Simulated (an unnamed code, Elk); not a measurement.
# TePb: strain and displacement

```yaml
crystal:
  lattice:
    - [0.00000, 3.22700, 3.22700]
    - [3.22700, 0.00000, 3.22700]
    - [3.22700, 3.22700, 0.00000]
  atoms:
    - { symbol: Te, position: [0.50000, 0.50000, 0.50000] }
    - { symbol: Pb, position: [0.00000, 0.00000, 0.00000] }
```

Atoms are numbered in the order listed.

Conventional cell: a = 6.454 Å, b = 6.454 Å, c = 6.454 Å, α = 90.00°, β = 90.00°, γ = 90.00°. Around Te (atom 1) lie 6 Pb at 3.23 Å. Pb (atom 2) is surrounded by 6 Te at 3.23 Å.

The cell is COD entry 9008696, as deposited and not checked against the literature; nothing was relaxed.

Spin–orbit coupling is left out, though it moves levels of the heavy atoms by tenths of an eV or more.

Computed with Elk 11.2.3 with local patches, DFT, PBE, all-electron APW+lo, Dirac cores, scalar-relativistic bands.

Settings: a Γ-centred 8×8×8 k mesh, Fermi–Dirac smearing of 0.0272 eV, R·Kmax = 8 on the mean sphere radius, lmax = 10, no spin polarisation; the unnamed code's LAPW agrees with Elk's plain run of this crystal within 0.15 eV in the gap (where the two part, Elk's levels and gaps are left out).

x, y and z are the Cartesian axes of the cell as listed; fractional coordinates follow a strain, and an engineering shear is twice the off-diagonal strain component.

Vzz stands for the principal value of largest size of the field-gradient tensor, whatever its axis.

Spin–orbit coupling is left out, which moves gradients at and beside heavy atoms by some per cent and at worst by a factor of two.

Problem. One change gave: Vzz in 10²¹ V/m²: Te1 0 → -1.10 (η = 0.00), Pb2 0 → 0.08 (η = 0.00); gap on the k mesh 0.72 → 0.62 eV. Which change was it?
A. equal xy, yz and zx engineering shear strains of -1 %
B. atom 1 (Te) moved by (0.0000, 0.0000, 0.0700) Å
C. xy engineering shear strain of +1.5 %

Solution. A. For atom 1 (Te) moved by (0.0000, 0.0000, 0.0700) Å: Vzz in 10²¹ V/m²: Te1 0 → 0.11 (η = 0.00), Pb2 0 → -1.05 (η = 0.00); gap on the k mesh 0.72 → 0.75 eV. For xy engineering shear strain of +1.5 %: Vzz in 10²¹ V/m²: Te1 0 → 0.82 (η = 0.98), Pb2 0 → -0.03 (η = 0.48); gap on the k mesh 0.72 → 0.65 eV.

Wall times with 2 atoms in the input: unnamed code, 31 s, on one thread (where recorded). Some hosts were shared, so the times are rough. The unnamed code was a development build.
